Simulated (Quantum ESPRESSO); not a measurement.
A calculation with Quantum ESPRESSO 7.5 of CuO (native input, structure typed inline):

pw.in

```
&CONTROL
  calculation = 'scf'
  prefix = 'pwscf'
  outdir = './tmp'
  pseudo_dir = './pseudo'
  tprnfor = .true.
  tstress = .true.
  disk_io = 'nowf'
/
&SYSTEM
  ibrav = 0
  nat = 4
  ntyp = 2
  ecutwfc = 55
  ecutrho = 440
  nbnd = 25
  occupations = 'smearing'
  smearing = 'fd'
  degauss = 0.00367493
/
&ELECTRONS
  conv_thr = 8d-10
  electron_maxstep = 120
  mixing_beta = 0.5
/
ATOMIC_SPECIES
Cu    63.5460 Cu.paw.z_11.ld1.psl.v1.0.0-low.upf
O     15.9990 O.pbe-n-kjpaw_psl.0.1.UPF
CELL_PARAMETERS angstrom
   1.9909680000   -2.1535500000    0.0000000000
   1.9909680000    2.1535500000    0.0000000000
   0.0000000000    0.0000000000    5.1559280000
ATOMIC_POSITIONS crystal
Cu     0.5000000000    0.0000000000    0.0000000000
Cu     0.0000000000    0.5000000000    0.5000000000
O      0.5000000000    0.5000000000    0.2500000000
O      0.5000000000    0.5000000000    0.7500000000
K_POINTS automatic
9 9 5 0 0 0
```

Potentials or basis: SSSP 1.3 efficiency PBE.

Run with:

```console
$ OMP_NUM_THREADS=1 pw.x -in pw.in > pw.out
```

Measurements of this composition are mostly on another form, of space group No. 15.

Write the same calculation in another form: ASE script, structure from a POSCAR.

As run:

The input run.py:

```python
import numpy as np
from ase.calculators.espresso import Espresso, EspressoProfile
from ase.io import read

atoms = read('POSCAR')

input_data = {
    'control': {'calculation': 'scf', 'prefix': 'pwscf', 'outdir': './tmp', 'tprnfor': True, 'tstress': True, 'disk_io': 'nowf'},
    'system': {'ecutwfc': 55.0, 'ecutrho': 440.0, 'nbnd': 25, 'occupations': 'smearing', 'smearing': 'fd', 'degauss': 0.00367493},
    'electrons': {'conv_thr': 8e-10, 'electron_maxstep': 120, 'mixing_beta': 0.5},
}
pseudopotentials = {'Cu': 'Cu.paw.z_11.ld1.psl.v1.0.0-low.upf', 'O': 'O.pbe-n-kjpaw_psl.0.1.UPF'}
profile = EspressoProfile(command='pw.x', pseudo_dir='pseudo')
dft = Espresso(profile=profile, input_data=input_data, pseudopotentials=pseudopotentials, kpts=(9, 9, 5), koffset=(0, 0, 0))
atoms.calc = dft

print(f'energy {atoms.get_potential_energy():.8f} eV')
print('forces (eV/A)')
print(np.round(atoms.get_forces(), 6))
print('stress (eV/A^3, Voigt)')
print(np.round(atoms.get_stress(), 8))
print(f'Fermi level {dft.get_fermi_level():.4f} eV')
```

The input POSCAR:

```
CuO
1.0
    1.9909680000     -2.1535500000      0.0000000000
    1.9909680000      2.1535500000      0.0000000000
    0.0000000000      0.0000000000      5.1559280000
Cu O
2 2
Direct
    0.5000000000      0.0000000000      0.0000000000
    0.0000000000      0.5000000000      0.5000000000
    0.5000000000      0.5000000000      0.2500000000
    0.5000000000      0.5000000000      0.7500000000
```

Potentials or basis: SSSP 1.3 efficiency PBE.

Command:

```console
$ OMP_NUM_THREADS=1 python run.py
```

Both were run:

|  | native input, structure typed inline | ASE script, structure from a POSCAR |
| --- | --- | --- |
| Pressure | 1.2 GPa | 1.2 GPa |
| Band gap on the k mesh | none (metal or under the smearing width) | none (metal or under the smearing width) |

Keys that steer only the numerical path or the files written may differ.

Caveat: the run has no spin polarisation; semilocal functionals often make such compounds metallic where correlation or magnetic order opens a gap, which also shifts bond lengths.

Of two timed runs behind this (PBE single point; inputs of 4 atoms), the shorter took 98 s of wall time and the longer 99 s, on one thread of AMD EPYC 7R43 (Zen 3). The hosts were shared with other jobs.
